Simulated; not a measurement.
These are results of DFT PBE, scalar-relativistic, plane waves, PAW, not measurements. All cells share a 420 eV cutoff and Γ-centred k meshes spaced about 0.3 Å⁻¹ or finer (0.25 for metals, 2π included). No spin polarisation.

Relaxed structures of TaSi2, with energies over the first row. Coordination counts Si atoms around Ta (those within 1.25 times the shortest such distance or 1.15 times the sum of covalent radii; a plus sign parts nearer from farther groups).

| # | form | sites | V (Å³/atom) | coordination | ΔE (meV/atom) |
| --- | --- | --- | --- | --- | --- |
| 1 | P6_222 | Ta 3d; Si 6j | 14.7 | Ta 10 | 0 |
| 2 | Fddd | Ta 8b; Si 16f | 14.8 | Ta 8+2 | 30 |

A further structure, relaxed alike:

```cif
data_structure
_symmetry_space_group_name_H-M 'I4/mmm'
_symmetry_Int_Tables_number 139
_cell_length_a 3.2837
_cell_length_b 3.2837
_cell_length_c 8.2120
_cell_angle_alpha 90.000
_cell_angle_beta 90.000
_cell_angle_gamma 90.000
_cell_volume 88.54
loop_
_atom_site_label
_atom_site_type_symbol
_atom_site_symmetry_multiplicity
_atom_site_Wyckoff_symbol
_atom_site_fract_x
_atom_site_fract_y
_atom_site_fract_z
_atom_site_occupancy
Ta1 Ta 2 a 0.00000 0.00000 0.00000 1
Si1 Si 4 e 0.00000 0.00000 0.33176 1
```

Question: Place it among the others.

Answer: It is the highest, 70 meV/atom above row 1, with space group I4/mmm (No. 139) and 14.8 Å³/atom; it is of the MoSi2 (C11b) type. Counting Si atoms around Ta, this cell and row 1 both have Ta 10. Around Ta lie 10 Si at 2.70–2.72 Å and 4 Ta at 3.28 Å; Si has 5 Si at 2.68–2.76 Å, 5 Ta at 2.70–2.72 Å and 4 Si at 3.28 Å.

The k mesh leaves some 4 meV/atom of noise in the energy of each metallic cell. These runs have no spin–orbit coupling, which can matter for Ta. With atoms moved at random, row 1, row 2 and the further cell came back. Row 1 has the structure into which a cell as deposited in COD relaxes.

Wall times, where recorded: PBE cell relaxation (5 runs, 3 to 9 atoms), 19 to 28 s each on one thread; PBE phonon run, 1.7 min on 3 threads. They ran on AMD EPYC 9R45 (Zen 5). Launch command of the longest: `dft run input.yaml --threads 3 --pin off --max-ram 7680MiB --backend cpu --events-out ev --progress --plain --runs-dir out`. This isn't a like-for-like benchmark. The hosts were shared, and the program was a development build.
